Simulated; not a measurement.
## HfPbS3: gradients before and after relaxing the atoms

Start: a structure deposited in the COD.

```cif
data_HfPbS3
_symmetry_space_group_name_H-M 'Pnma'
_symmetry_Int_Tables_number 62
_cell_length_a 8.9880
_cell_length_b 3.7390
_cell_length_c 13.9240
_cell_angle_alpha 90.000
_cell_angle_beta 90.000
_cell_angle_gamma 90.000
loop_
_atom_site_label
_atom_site_type_symbol
_atom_site_symmetry_multiplicity
_atom_site_Wyckoff_symbol
_atom_site_fract_x
_atom_site_fract_y
_atom_site_fract_z
Hf Hf 4 c 0.1661 0.2500 0.0506
Pb Pb 4 c 0.5151 0.2500 0.8259
S9 S 4 c 0.2731 0.2500 0.2154
S13 S 4 c 0.0130 0.2500 0.8948
S17 S 4 c 0.1683 0.2500 0.4902
```

One atom of each set is listed.

All values are calculated (DFT, PBE, plane waves and PAW, scalar-relativistic, 420 eV cutoff, Γ-centred 3×8×2 k-points, Fermi–Dirac smearing 0.02 eV), not measured.

The largest force at the start is 0.17 eV/Å. Relaxing the ions at fixed cell moves them by 0.019 Å at most (atom 6, Pb) and 0.012 Å rms.

| site | moved (Å) | first shell before | first shell after | V_zz before (10²¹ V/m²) | η before |
| --- | --- | --- | --- | --- | --- |
| Hf | 0.005 | 6 S at 2.49–2.58 Å | 6 S at 2.49–2.58 Å | -6.31 | 0.56 |
| Pb | 0.019 | 8 S at 2.73–3.55 Å; also 2 Pb at 3.74 Å | 8 S at 2.75–3.52 Å; also 2 Pb at 3.74 Å | 17.17 | 0.83 |
| S9 | 0.015 | 1 Hf at 2.49 Å, 2 Pb at 2.73 Å | 1 Hf at 2.49 Å, 2 Pb at 2.75 Å | -6.31 | 0.58 |
| S13 | 0.006 | 3 Hf at 2.57–2.58 Å, 1 Pb at 3.07 Å | 3 Hf at 2.57–2.58 Å, 1 Pb at 3.07 Å | -1.59 | 0.27 |
| S17 | 0.011 | 2 Hf at 2.53 Å, 1 Pb at 2.91 Å | 2 Hf at 2.54 Å, 1 Pb at 2.92 Å | 2.82 | 0.35 |

Question: How do the gradients change?

Answer: 

```json
{"site": "Hf", "V_zz after": "-6.65", "η after": "0.53", "change of V_zz": "-0.34"}
{"site": "Pb", "V_zz after": "15.93", "η after": "0.86", "change of V_zz": "-1.24"}
{"site": "S9", "V_zz after": "-6.20", "η after": "0.69", "change of V_zz": "+0.11"}
{"site": "S13", "V_zz after": "-1.62", "η after": "0.30", "change of V_zz": "-0.03"}
{"site": "S17", "V_zz after": "2.67", "η after": "0.37", "change of V_zz": "-0.15"}
```

The largest change of V_zz is on Pb, from 17.17 to 15.93. In per cent, |V_zz| changes by +6 on Hf, -7 on Pb, -5 to +2 on S (all sites that start above 0.5).

Spin–orbit coupling is left out, which by the program's warning shifts gradients at and beside heavy atoms such as Pb by some per cent, and by up to a factor of two.

Timing: of two timed runs behind this (inputs of 20 atoms), the shorter took 2.5 min of wall time and the longer 6.5 min, on one thread of Intel Xeon Platinum 8259CL (Skylake/Cascade Lake). Launch command: `dft run input.yaml --threads 1 --pin off --max-ram 3072MiB --backend cpu --events-out ev --progress --plain --runs-dir out`. The hosts were shared, and the program was a development build.
